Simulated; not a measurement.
GaSe (R3m) from a database of computed structures: a band-structure calculation in a PAW code (PBE). The geometry is the r2SCAN+rVV10 minimum.

input.yaml:
```yaml
crystal:
  lattice:
    - [1.8779585794, 1.0842398913, 8.0298776465]
    - [-1.8779585794, 1.0842398913, 8.0298776465]
    - [0.0, -2.1684797827, 8.0298776465]
  atoms:
    - { symbol: Ga, position: [0.9493487663, 0.9493487663, 0.9493487663] }
    - { symbol: Ga, position: [0.0502954175, 0.0502954175, 0.0502954175] }
    - { symbol: Se, position: [0.2346833855, 0.2346833855, 0.2346833855] }
    - { symbol: Se, position: [0.4316724307, 0.4316724307, 0.4316724307] }
kpoints:
  mp_grid: { grid: [8, 8, 8] }
  band_path:
    path:
      - [[0.0, 0.0, 0.0], [-0.5, -0.5, -0.5], [-0.5, -0.1788212940311, -0.8211787059689]]
      - [[-0.1788212940311, 0.1788212940311, -0.5], [-7.191981524567e-16, -7.191981524567e-16, -0.5], [0.0, 0.0, 0.0], [-8.391238474689e-16, 0.3394106470156, -0.3394106470156]]
      - [[-0.3394106470156, -6.586941696232e-16, -0.6605893529844], [-0.5, -3.58536785851e-16, -0.5], [0.0, 0.0, 0.0]]
    npoints: 10
hamiltonian:
  xc: pbe
scf:
  occupations: { method: fermi_dirac, width: 0.02 }
  n_extra_bands: 5
output:
  forces: true
  stress: true
  eigenvalues: true
```

Run as `dft run input.yaml --threads 2 --pin off --max-ram 2211MiB --backend cpu --events-out ev --progress --plain --runs-dir out`. It took 14 s on 2 threads of Intel(R) Xeon(R) Platinum 8175M CPU @ 2.50GHz (Skylake/Cascade Lake), on a shared host, load about 0.6 per core; peak host memory 0.49 GiB.

The log, with set-up remarks and timings taken out:
```
Functional definition: PBE
Crystal: 4 atoms, lattice volume = 98.101 Å³
Basis set: ecut = 420 eV, 1929 PW (Γ), FFT grids on a1−a3, a2−a3, a3
Bands: 34, of which v1, the nominal top of the filled ones, is band 29 counted from 1 (28 counted from 0)
Symmetry: 6 space group operations
Space group: R3m (ITA 160)
k-points: 65 of 512 (time reversal used)
SCF iter   1: HF=-18506.504236 eV  Δρ=1.57e-3  dr2=1.79e-3
SCF iter   2: HF=-18506.502979 eV  Δρ=8.79e-4  dr2=5.22e-4
SCF iter   3: HF=-18506.502984 eV  Δρ=4.05e-4  dr2=1.19e-4
SCF iter   4: HF=-18506.503040 eV  Δρ=1.22e-4  dr2=1.00e-5
SCF iter   5: HF=-18506.503048 eV  Δρ=3.15e-5  dr2=1.80e-6
SCF iter   6: HF=-18506.503050 eV  Δρ=1.70e-5  dr2=4.07e-7
SCF iter   7: HF=-18506.503050 eV  Δρ=5.29e-6  dr2=4.61e-8
SCF 1 converged in 7 iterations: F = -18506.503050 eV  dr2 = 4.61e-8
SCF converged after 7 iterations
Free energy (F): -18506.503050 eV
Fermi energy:    7.830732 eV
--- Per-component energies (eV) ---
  E_band       = -932.695814
  E_kinetic    = 468.774142
  E_local      = -9481.276370
  E_nonlocal   = -342.456810
  E_hartree    = 4559.005538
  E_xc         = -346.850365
  E_vxc        = -312.557379
  E_paw        = -7799.504123
  E_vpaw       = -383.190711
  E_ewald      = -5564.193685
--- Forces (eV/Å), atoms counted from 1 ---
  atom   1  Ga      0.00000      0.00000      0.10868
  atom   2  Ga      0.00000      0.00000    -0.10851
  atom   3  Se      0.00000      0.00000    -0.24546
  atom   4  Se      0.00000      0.00000      0.24528
--- Stress (GPa, compression-positive) ---
        3.016681       0.000000       0.000000
        0.000000       3.016681       0.000000
        0.000000       0.000000       3.017878
  P = ⅓ Tr σ = 3.0171 GPa (30.171 kbar)
--- Band table (eV; the first three rows and the last of 65) ---
  k-point 0: bands = […, 3.6961, 5.7944, 5.9801, 5.9801, 6.0172, 6.0172, 9.1988, 9.5955, 11.3541, 11.3541, …]
  k-point 1: bands = […, 3.4319, 4.7024, 5.3369, 5.7178, 5.7925, 6.1756, 9.8039, 10.1558, 11.0184, 11.6402, …]
  k-point 2: bands = […, 2.3967, 3.2925, 4.9107, 5.2137, 5.3098, 6.2005, 9.2346, 9.7637, 11.6613, 11.9966, …]
  k-point 64: bands = […, 2.6616, 5.8892, 5.8892, 6.1153, 6.1153, 7.3532, 8.3082, 9.5335, 11.2964, 11.2964, …]
```

The rows of the band table are 0: (0, 0, 0) = Γ, 1: (0, 0, 1/8), 2: (0, 0, 1/4), 64: (-1/2, -1/2, -1/2) = T.

Levels along the path, in eV from the valence top (v1 is the last filled band, c1 the first empty one):

| point | distance (1/Å) | v3 | v2 | v1 | c1 | c2 | c3 |
| --- | --- | --- | --- | --- | --- | --- | --- |
| Γ | 0.00 | -1.37 | -1.34 | -1.34 | 1.85 | 2.24 | 4.00 |
| · | 0.20 | -1.27 | -1.27 | -0.84 | 1.53 | 2.21 | 3.97 |
| T | 0.39 | -1.24 | -1.24 | 0.00 | 0.96 | 2.18 | 3.94 |
| · | 0.93 | -2.87 | -2.47 | -0.81 | 2.81 | 2.97 | 4.02 |
| H₂ | 1.47 | -2.94 | -2.49 | -2.20 | 1.73 | 2.69 | 3.94 |
| H₀ | 1.47 | -2.94 | -2.49 | -2.20 | 1.73 | 2.69 | 3.94 |
| · | 1.71 | -3.36 | -2.37 | -1.95 | 2.12 | 2.53 | 3.67 |
| · | 2.00 | -2.72 | -2.51 | -2.03 | 1.31 | 1.90 | 3.84 |
| L | 2.06 | -2.60 | -2.58 | -2.04 | 1.25 | 1.84 | 3.81 |
| · | 2.45 | -2.33 | -2.23 | -1.30 | 1.61 | 2.21 | 4.12 |
| · | 2.94 | -1.42 | -1.37 | -1.29 | 2.00 | 2.43 | 3.86 |
| Γ | 3.04 | -1.37 | -1.34 | -1.34 | 1.85 | 2.24 | 4.00 |
| · | 3.49 | -2.29 | -2.22 | -1.11 | 2.69 | 2.77 | 3.60 |
| · | 4.06 | -3.27 | -2.28 | -2.04 | 1.87 | 2.69 | 3.73 |
| S₀ | 4.17 | -2.97 | -2.48 | -2.16 | 1.76 | 2.62 | 4.00 |
| S₂ | 4.17 | -2.97 | -2.48 | -2.16 | 1.76 | 2.62 | 4.00 |
| · | 4.34 | -3.01 | -2.59 | -2.12 | 1.89 | 2.34 | 4.16 |
| · | 4.60 | -2.84 | -2.61 | -1.95 | 1.37 | 2.03 | 3.59 |
| F | 4.71 | -2.82 | -2.42 | -1.94 | 1.18 | 1.86 | 3.48 |
| · | 5.01 | -2.62 | -2.23 | -1.31 | 1.53 | 1.88 | 3.89 |
| · | 5.51 | -1.58 | -1.45 | -1.17 | 2.29 | 2.78 | 3.62 |
| Γ | 5.71 | -1.37 | -1.34 | -1.34 | 1.85 | 2.24 | 4.00 |

With PBE the gap is 0.96 eV and direct, at T. The gap is the least over the mesh and the extra points. The mean pressure at these positions is +3.02 GPa, compression counted positive. The largest force is 0.25 eV/Å.

Spin-unpolarised throughout; all numbers are computed.

Spin-orbit coupling is left out.
